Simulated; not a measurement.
Crystal: CaHBr.

```xyz
6
Lattice="3.8580 0.0000 0.0000 0.0000 3.8580 0.0000 0.0000 0.0000 7.9110" Properties=species:S:1:pos:R:3 pbc="T T T"
Br    1.9290    0.0000    2.6106
Br    0.0000    1.9290    5.3004
Ca    1.9290    0.0000    6.8035
Ca    0.0000    1.9290    1.1075
H     1.9290    1.9290    0.0000
H     0.0000    0.0000    0.0000
```

| Property | Result |
| --- | --- |
| Program | unnamed code |
| Task | relaxation of cell and atoms |
| Functional | LDA |
| Potentials or basis | built-in PAW |
| Cutoff | 420 eV (not typed: the program's choice for these potentials) |
| k mesh | 7 × 7 × 4 |
| Occupations | fermi-dirac, width 0.05 eV |
| Spin | no spin polarisation |

At the start: volume 19.62 Å³/atom.

Task: How do energy, volume and symmetry change on relaxing?

Result: It ends after 8 steps and the volume is 17.68 Å³/atom (-9.9 %); space group P4/nmm (No. 129, to 0.05 Å).

Step by step:
| step | energy change (eV) | largest force (eV/Å) | volume (Å³) |
| --- | --- | --- | --- |
| 1 | 0.0000 | 1.1156 | 117.75 |
| 2 | -0.2632 | 0.2483 | 114.45 |
| 3 | -0.3121 | 0.1280 | 106.36 |
| 4 | -0.3212 | 0.0335 | 107.38 |
| 5 | -0.3223 | 0.0149 | 106.86 |
| 6 | -0.3228 | 0.0052 | 106.59 |
| 7 | -0.3234 | 0.0027 | 106.06 |
| 8 | -0.3206 | 0.0030 | 106.06 |

Final structure:
```
Br Ca H
1.0
     3.77788    0.00000    0.00000
     0.00000    3.77788    0.00000
     0.00000    0.00000    7.43136
Br Ca H
2 2 2
Cartesian
  1.8889 0.0000 2.4969
  0.0000 1.8889 4.9344
  1.8889 0.0000 6.1733
  0.0000 1.8889 1.2581
  1.8889 1.8889 0.0000
  0.0000 0.0000 0.0000
```

Caveat: the plane-wave basis is chosen anew once the cell has moved, so the energies of steps on either side of that aren't comparable; the PAW data sets come from PBE, with cores solved anew for the run's functional, which leaves a small shift of forces and pressure.

Cost: a run of the LDA cell relaxation behind this (6 atoms in its input) took 62 s of wall time on 2 threads of Intel Xeon at 2.5 GHz (Skylake/Cascade Lake), with a peak memory of 0.42 GiB. Launch command: `dft run input.yaml --threads 2 --pin off --max-ram 5632MiB --backend cpu --events-out ev --progress --plain --runs-dir out`. The host was shared with other jobs. The program was a development build.
